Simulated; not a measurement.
**H₃OF — ¹⁷O NMR of the central transition**

Cell: a computed structure from the Materials Project (it need not be an observed phase), taken as it stands.

Space group Pnma (No. 62); a = 5.8921, b = 4.1712, c = 6.1026 Å.

```
site  Wyckoff  site symmetry       x       y       z
  H1       4c            .m.  0.8024  0.2500  0.5452
  H5       8d              1  0.1024  0.5469  0.2375
   O       4c            .m.  0.5808  0.7500  0.1700
   F       4c            .m.  0.6358  0.2500  0.3759
```

One atom of each set is listed.

Method: Kohn–Sham DFT, PBE, plane waves and PAW, scalar-relativistic, 420 eV cutoff, Γ-centred 4×6×4 k-points, Fermi–Dirac smearing 0.02 eV.

¹⁷O has I = 5/2 and Q = -25.58 mb (Pyykkö 2018); at 21.1 T its Larmor frequency is ν₀ = 121.8 MHz. Only the quadrupole interaction is simulated: positions count from each site's isotropic chemical shift, and J coupling is left out, as are shift anisotropy and dipolar coupling, which fast spinning averages.

(1) Simulate the second-order pattern (fast magic-angle spinning, Gaussian broadening 0.1 kHz) of site O (3 H at 1.03 Å).

## Answers

(1) The calculation gives C_Q = 7.42 MHz and η = 0.03, so ν_Q = 1.11 MHz and the centre of gravity lies at -22.3 ppm (-2.71 kHz).

| offset (kHz) | height |
| --- | --- |
| -7.016 | 0 |
| -6.737 | 3 |
| -6.457 | 5 |
| -6.178 | 5 |
| -5.899 | 5 |
| -5.619 | 6 |
| -5.340 | 6 |
| -5.061 | 6 |
| -4.781 | 6 |
| -4.502 | 7 |
| -4.223 | 76 |
| -3.943 | 59 |
| -3.664 | 45 |
| -3.384 | 40 |
| -3.105 | 37 |
| -2.826 | 37 |
| -2.546 | 37 |
| -2.267 | 38 |
| -1.988 | 41 |
| -1.708 | 46 |
| -1.429 | 57 |
| -1.150 | 100 |
| -0.870 | 47 |
| -0.591 | 0 |

At O V_zz stands upright on the plane through its three neighbours (within 1°).

The largest force is 0.4 eV/Å, so the atoms aren't at the calculated equilibrium and relaxing them would move these values.

Time and hardware: a run of the calculation behind this (20 atoms in its input) took 20 s of wall time on one thread of Intel Xeon Platinum 8259CL (Skylake/Cascade Lake). The command was `dft run input.yaml --threads 1 --pin off --max-ram 2560MiB --backend cpu --events-out ev --progress --plain --runs-dir out`. The host was shared with other jobs. The program was a development build.
